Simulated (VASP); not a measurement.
MoW:

```
CELL_PARAMETERS angstrom
1.57928 -2.23430 0.00000
1.57928 2.23430 0.00000
0.00000 0.00000 4.48659
ATOMIC_POSITIONS crystal
W 0.50000 0.50000 0.50000
Mo 0.00000 0.00000 0.00000
```

The cell comes from a database or a generator and needn't be the stable form of this composition.

```yaml
Program: VASP 6.6.1
Task: relaxation of cell and atoms
Functional: LDA
Potentials_or_basis: VASP PAW LDA potentials, release 64 (W_sv, Mo_sv)
Cutoff: 600 eV
k_mesh: 8 × 8 × 6
Occupations: fermi-dirac, width 0.05 eV
Spin: no spin polarisation
```

At the start: pressure -9.5 GPa; volume 15.83 Å³/atom.

Question: Where does the relaxation end?

Answer: Over 25 steps the energy falls by 17.0 meV/atom and the volume is 15.32 Å³/atom (-3.2 %); space group Cmmm (No. 65, to 0.05 Å).

The path:
```
step  energy change (eV)  largest force (eV/Å)  pressure (GPa)  volume (Å³)
   1              0.0000                0.0000           -9.53        31.66
   2              0.3389                0.0000           42.04        27.54
   3             -0.0322                0.0000           -0.29        30.68
   4             -0.0322                0.0000            0.09        30.64
   5             -0.0322                0.0000            0.24        30.62
   6             -0.0339                0.0000            0.16        30.63
   7             -0.0339                0.0000            0.17        30.63
   8             -0.0339                0.0000            0.17        30.63
   9             -0.0339                0.0000           -0.43        30.68
  10             -0.0340                0.0000           -0.03        30.65
  11             -0.0340                0.0000           -0.01        30.65
  12             -0.0339                0.0000           -0.18        30.67
  13             -0.0340                0.0000           -0.09        30.65
  14             -0.0340                0.0000           -0.09        30.65
  15             -0.0339                0.0000            0.16        30.62
  16             -0.0340                0.0000            0.12        30.63
  17             -0.0340                0.0000            0.06        30.64
  18             -0.0340                0.0000            0.04        30.64
  19             -0.0340                0.0000            0.04        30.64
  20             -0.0340                0.0000            0.03        30.64
  21             -0.0340                0.0000           -0.03        30.65
  22             -0.0340                0.0000           -0.05        30.65
  23             -0.0340                0.0000           -0.05        30.65
  24             -0.0340                0.0000           -0.04        30.65
  25             -0.0340                0.0000           -0.04        30.65
```

Final structure:
```xyz
2
Lattice="1.5676 -2.2217 0.0000 1.5676 2.2217 0.0000 0.0000 0.0000 4.3996" Properties=species:S:1:pos:R:3 pbc="T T T"
W     1.5676    0.0000    2.1998
Mo    0.0000    0.0000    0.0000
```

The LDA cell relaxation behind this (2 atoms in its input) needed 4.1 min on one MPI rank of Intel Xeon Platinum 8488C (Sapphire Rapids). Command: `mpirun -np 1 vasp_std > vasp.out`. The host was shared with other jobs, which can slow a run.
